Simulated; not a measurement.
The system is MgAu.

```
Au Mg
1.0
     3.25900    0.00000    0.00000
     0.00000    3.25900    0.00000
     0.00000    0.00000    3.25900
Au Mg
1 1
Direct
  0.00000 0.00000 0.00000
  0.50000 0.50000 0.50000
```

Base run:

- Program: an electronic-structure code
- Functional: PBEsol
- Potentials or basis: all-electron LAPW, relativistic spinors
- Cutoff: 206 eV (chosen from the basis error)
- Basis error allowed: 0.001 eV/atom
- k mesh: 6 × 6 × 6
- Occupations: fermi-dirac, width 0.05 eV
- Spin: spin-orbit coupling, no magnetisation

Its results: pressure -0.4 GPa.

Task: The run is repeated on the same cell with these changes: potentials or basis from all-electron LAPW, relativistic spinors to all-electron LAPW, scalar-relativistic; spin from spin-orbit coupling, no magnetisation to no spin polarisation. What comes out?

Result: Pressure 0.3 GPa.

Caveats: the k mesh is thin for a metal, which can move the energy by tens of meV per atom.

Wall-clock times with 2 atoms in the input: PBEsol band structure, 22 s; PBEsol band structure with spin-orbit coupling, 2.6 min. They ran on one thread of AMD EPYC (Zen 3). Each time covers all that its run computed. The hosts were shared with other jobs. The program was a development build.
